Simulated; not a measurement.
Notes on NaNiO$_{2}$

```
CELL_PARAMETERS angstrom
2.62933 1.41086 0.00000
2.62933 -1.41086 0.00000
1.93146 0.00000 -5.16593
ATOMIC_POSITIONS crystal
O 0.27800 0.27800 0.20500
O 0.72200 0.72200 0.79500
Ni 0.00000 0.00000 0.00000
Na 0.50000 0.50000 0.50000
```

Level: HSE06, collinear spin; 420 eV; 7×7×4 Γ-centred mesh; fermi-dirac occupations (width 0.1 eV); the program, fixed geometry.

Magnetic state (reached from a saved solution, and it need not be the lowest): Ni3 up.

- Electronic structure: The gap on the k mesh is 1.72 eV; the mesh may miss the band edges, so the true gap of this level can be smaller.
- Forces: The largest is on O1 (and as large on other atoms): 1.18 eV/Å, components (0.51, 0.00, 1.06). It makes 48° with the line to a nearest neighbour, Ni3 at 1.93 Å.
- Band edges: Within 0.7 eV of the edges, the states project mainly on O p (74 %) and Ni d (23 %) below the gap and on O p (48 %) and Ni d (47 %) above it.
- Charges: Bader charges in e: Na +0.86, Ni +1.45, O -1.16. In the mean Ni gives up most and O takes most.
- Stress: The pressure is -1.6 GPa (compression positive), so with the atoms held at these fractions the cell would first shrink; the forces are large, so a full relaxation may end otherwise. The principal stresses -4.4, -3.7, 3.4 GPa differ, so its shape would change too.
- Moments: Ni3 +0.92 μB of spin moment in Bader basins; net size 1.00 μB a cell.
- Contacts: O–Ni at 1.93 Å: least valence density 0.70 e/Å³ and ELF 0.19 there. O–Na at 2.26 Å: least valence density 0.17 e/Å³ and ELF 0.03 there, a closed-shell (ionic or weak) contact. Both are smooth PAW fields, read partly inside the augmentation spheres.

Origin: a database entry at a rescaled volume. Caveats: an odd or shifted mesh can miss the band edges, so this level's true gap may be smaller; gaps of Fe, Co and Ni magnets come out low on these datasets; the exchange threshold is loose for a stress; the SCF threshold is loose for a stress.

Cost: the run behind this (4 atoms in its input) took 2.9 min (wall time) on 2 threads (processor not recorded). The program was a development build.
